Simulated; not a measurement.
# Charge transition levels of the H interstitial in GaSe, term by term

Computed with DFT PBEsol, scalar-relativistic, plane waves, PAW. Run with 420 eV cutoff, 2×2×2 k-mesh, Gaussian smearing of 0.01 eV, collinear spin in charge 0 alone.

Host crystal, relaxed:

```
Ga Se
1.0
     1.87345    1.08164    8.16846
    -1.87345    1.08164    8.16846
     0.00000   -2.16328    8.16846
Ga Se
2 2
Direct
  0.95020 0.95020 0.95020
  0.04945 0.04945 0.04945
  0.23572 0.23572 0.23572
  0.43062 0.43062 0.43062
```

The H interstitial was set at (0.667, 0.667, 0.667) of the host cell, in a supercell of 48 sites (1192 Å³), relaxed at fixed cell in each charge q. In charge +1 some atom moved by up to 0.8 Å, so the relaxed defect can differ in kind from the start: near the site, 6 Ga at 2.48 Å became 2 Ga at 2.14 Å, 2 Ga at 2.16 Å, 1 Se at 2.94 Å, 1 Se at 2.95 Å (charge +1). The host's Kohn–Sham gap is 1.03 eV and its static dielectric constant 9.7 (mean). For each charge: the supercell's free energy over the neutral one with q electrons exchanged at the valence band top, F(q) − F(0) + qE_v; the image-charge term; and the term that aligns the potential far from the defect with the host's.

```json
{"q": "+1", "F(q) − F(0) + qE_v (eV)": "0.019", "image charge (eV)": "0.208", "alignment (eV)": "-0.008"}
{"q": "0", "F(q) − F(0) + qE_v (eV)": "0.000", "image charge (eV)": "0.000", "alignment (eV)": "0.000"}
{"q": "-1", "F(q) − F(0) + qE_v (eV)": "0.093", "image charge (eV)": "0.208", "alignment (eV)": "-0.039"}
```

Q: Add the terms and find the levels between neighbouring charges, ε(q/q′) = [A(q′) − A(q)]/(q − q′), with and without the two corrections.

A: A(q): 0.220 eV for +1, 0.000 eV for 0, 0.263 eV for -1.
```
 level corrected (eV over E_v) uncorrected (eV)
(+1/0)                    -0.22             -0.02
(0/-1)                     0.26              0.09
```

As a check, a point charge in a simple cubic cell of this volume has q²αe²/(2εL) = 0.199 q² eV (e² = 14.40 eV Å, α = 2.837, L = 10.60 Å); the shape of the real cell and the anisotropy of ε can change it somewhat. The term grows as q², so it pushes donor levels down and acceptor levels up.

Q: Which of these charges is lowest with the Fermi level at the valence band top, at mid-gap and at the conduction band bottom?

A: The line A(q) + qE_F that lies lowest gives the charge: 0 at E_F = 0.00 eV, -1 at E_F = 0.51 eV, -1 at E_F = 1.03 eV. (+1/0) falls outside this Kohn–Sham gap, so the change of charge isn't reached within it; the real gap is usually wider and may hold a localised level, while a level that comes from a carrier in the host's bands only marks the band edge and moves with it. In charge 0 the cell has partly filled levels, from a carrier spread over the host's bands, a defect level that the small cell broadens into a band, or a degenerate defect level that the symmetric start can't split, so the levels beside it are doubtful. Charges beyond those computed could lie lower near the band edges.

Q: The neutral defect forms at 1.36 eV with atoms taken from and returned to the elements. What are the formation energies at those three Fermi levels, and what share of sites would hold the defect at 1200 K with E_F at mid-gap, if the host still stood at that temperature?

A: E_f = E_f(0) + A(q) + qE_F = 1.36, 1.10, 0.59 eV. In the dilute limit the share is exp(−E_f/k_BT) = exp(−1.105/0.1034) = 2.3×10⁻⁵, leaving out degeneracy and vibrational entropy. This is the H-rich limit; a poorer supply of H, or a competing compound of it, raises E_f. The small cell and the narrow Kohn–Sham gap leave errors of tenths of an eV or more, which change the share by orders of magnitude.

Time and hardware: 7 of the runs behind this (inputs of 2 to 49 atoms) took 3.8 s to 13 min of wall time each (median 1.8 min), on 1 to 4 threads of AMD EPYC 9R45 (Zen 5) or Intel Xeon at 2.5 GHz (Skylake/Cascade Lake), where recorded. Among them: PBEsol single point (48 atoms), 3.6 min on 4 threads; PBEsol relaxation (3 runs, 49 atoms), 1.8 to 13 min each on 4 threads. Launch command of the longest: `dft run input.yaml --threads 4 --pin off --max-ram 10240MiB --backend cpu --events-out ev --progress --plain --runs-dir out`. Each time covers all that its run computed. Some machines were shared, so the times are rough. The program was a development build.
